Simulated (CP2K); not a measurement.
HgS: equation of state with LDA

Crystal: HgS.

```
Hg S
1.0
     4.13778    0.00000    0.00000
     2.06889    3.58342    0.00000
     2.06889    1.19447    3.37848
Hg S
1 1
Direct
  0.00000 0.00000 0.00000
  0.75000 0.75000 0.75000
```

Measurements of this composition are mostly on another form, of space group No. 152.

```
Program                             : CP2K 2026.2
Task                                : equation of state
Functional                          : LDA
Potentials or basis                 : GTH_POTENTIALS Hg GTH-PADE-q12, S GTH-PADE-q6; TZVP-MOLOPT-PBE-GTH basis
Density cutoff                      : 6123 eV
k mesh                              : 8 × 8 × 8
Occupations                         : fermi-dirac, width 0.0259 eV
Spin                                : no spin polarisation
SCF solver                          : diagonalisation with k points
Quickstep method                    : GPW
EPS_DEFAULT                         : 1.0E-10
EPS_SCF                             : 1.0E-6
MAX_SCF                             : 100
SCF_GUESS                           : ATOMIC
k points reduced by the point group : yes
Mesh centred on Gamma               : yes
CHOLESKY                            : OFF
EPS_EIGVAL                          : 1.0E-7
MIXING METHOD                       : BROYDEN_MIXING
MIXING ALPHA                        : 0.4
NBUFFER                             : 8
NGRIDS                              : 4
Basis sets                          : Hg TZVP-MOLOPT-PBE-GTH-q12, S TZVP-MOLOPT-PBE-GTH-q6
Potentials                          : Hg GTH-PADE-q12 of GTH_POTENTIALS, S GTH-PADE-q6 of GTH_POTENTIALS
ADDED_MOS                           : [10]
REL_CUTOFF (Ry)                     : 60 Ry
MIXING BETA (1/bohr)                : 1.5 1/bohr
CUTOFF of the grids                 : 450 Ry
```

```
Equilibrium volume                      : 24.72 Å³/atom
Bulk modulus                            : 67 GPa
Pressure derivative of the bulk modulus : 4.9
```

Energy against volume, from the lowest point:
```tsv
volume (Å³/atom)	energy (meV/atom)
23.544	12.73
24.045	3.86
24.546	0.00
25.047	0.59
25.548	5.13
26.049	13.18
26.550	24.32
```

All runs of the series together: 2.2 min on 2 threads of Arm Neoverse V2, with other jobs on the host.

Caveat: the basis of atomic orbitals isn't converged, which shifts pressures, moduli and gaps. Zero-point motion and thermal expansion aren't in these numbers.
